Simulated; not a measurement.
Convergence of Ga2AsP with the plane-wave cutoff

Computed with DFT r2SCAN, scalar-relativistic, plane waves, PAW.

```
Ga P As
1.0
     1.96511    1.13456    6.41726
    -1.96511    1.13456    6.41726
     0.00000   -2.26911    6.41726
Ga P As
2 1 1
Direct
  0.99756 0.99756 0.99756
  0.50249 0.50249 0.50249
  0.62502 0.62502 0.62502
  0.12493 0.12493 0.12493
```

```json
{"Γ-centred k-mesh": "12×12×12", "occupation rule": "Gaussian smearing, 0.02 eV", "spin treatment": "unpolarised", "valence charge of the PAW sets": "Ga 13, P 5, As 15"}
```

The atoms stay fixed while the plane-wave cutoff is varied. ΔE is the energy extrapolated to zero smearing, less that of the reference run (850 eV). The cell isn't necessarily relaxed at this level. Pressure is positive in compression and holds a correction for the finite cutoff (Pulay stress).

Times are rough; the reference took 7 min on 1 thread of Intel(R) Xeon(R) Processor @ 2.50GHz (Skylake/Cascade Lake), with other jobs on the host, peak memory 1.5 GiB.

Tried: 150, 200, 250, 300, 350, 380, 460, 500, 520, 600, 700, 850 eV. From which plane-wave cutoff on does the energy per atom stay within 100, 10 and 1 meV of the reference?

300 for 100 meV, 350 for 10 meV, 520 for 1 meV. The reference itself isn't shown to be converged. At 350 eV, where the energy is within 10 meV, force components already agree to within 0.001 eV/Å, where the largest force is 0.017 eV/Å.

| cutoff (eV) | ΔE (meV/atom) | P (GPa) | largest change of a force component (eV/Å) | gap on mesh (eV) | plane waves at Γ | wall time (s) |
| --- | --- | --- | --- | --- | --- | --- |
| 150 | 25641 | -8.44 | 0.711 | 0.592 | 349 | 36 |
| 200 | 5655 | -0.97 | 0.055 | 1.392 | 555 | 47 |
| 250 | 865 | 0.93 | 0.043 | 1.484 | 779 | 54 |
| 300 | 84.9 | -0.02 | 0.006 | 1.471 | 1033 | 68 |
| 350 | 9.08 | 0.05 | 0.001 | 1.462 | 1237 | 99 |
| 380 | 4.70 | 0.04 | 0.000 | 1.461 | 1443 | 95 |
| 460 | 1.95 | 0.02 | 0.000 | 1.462 | 1901 | 130 |
| 500 | 1.06 | 0.02 | 0.000 | 1.462 | 2135 | 240 |
| 520 | 0.78 | 0.02 | 0.000 | 1.462 | 2309 | 250 |
| 600 | 0.32 | 0.02 | 0.000 | 1.462 | 2917 | 190 |
| 700 | 0.18 | 0.02 | 0.000 | 1.462 | 3609 | 290 |
| 850 | 0.00 | 0.02 | 0.000 | 1.462 | 4813 | 420 |

1 further run of this set didn't finish or converge.